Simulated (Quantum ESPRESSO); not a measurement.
TaRu, 2 atoms in the cell. The typed cell holds 2 atoms: a = 3.010 Å, b = 3.083 Å, c = 3.421 Å, α = 83.47°, β = 84.84°, γ = 89.05°. 

- Program: Quantum ESPRESSO 7.5
- Task: single point
- Functional: PBE
- Potentials or basis: SSSP 1.3 efficiency PBE
- Cutoff: 816 eV
- Density cutoff: 5987 eV
- k mesh: 9 × 9 × 8
- Occupations: fermi-dirac, width 0.05 eV
- Spin: no spin polarisation
- Mixing beta: 0.5
- Most SCF iterations: 120
- SCF threshold: 4e-10 Ry

Potentials or basis: SSSP 1.3 efficiency PBE.

Launch:

```sh
$ OMP_NUM_THREADS=1 pw.x -in pw.in > pw.out
$ OMP_NUM_THREADS=1 pp.x -in pp_density.in > pp_density.out
$ OMP_NUM_THREADS=1 pp.x -in pp_potential.in > pp_potential.out
```

Hardware: 1 thread of Intel(R) Xeon(R) Platinum 8488C (Sapphire Rapids) (shared host).

Task: Estimate the wall time of this run.

Result: It took 110 s on 1 thread of Intel(R) Xeon(R) Platinum 8488C (Sapphire Rapids), with other jobs on the host, peak memory 0.42 GiB. Counts: scf iterations 10, k pools 1, bands 22, k points 325, g dense 33053.
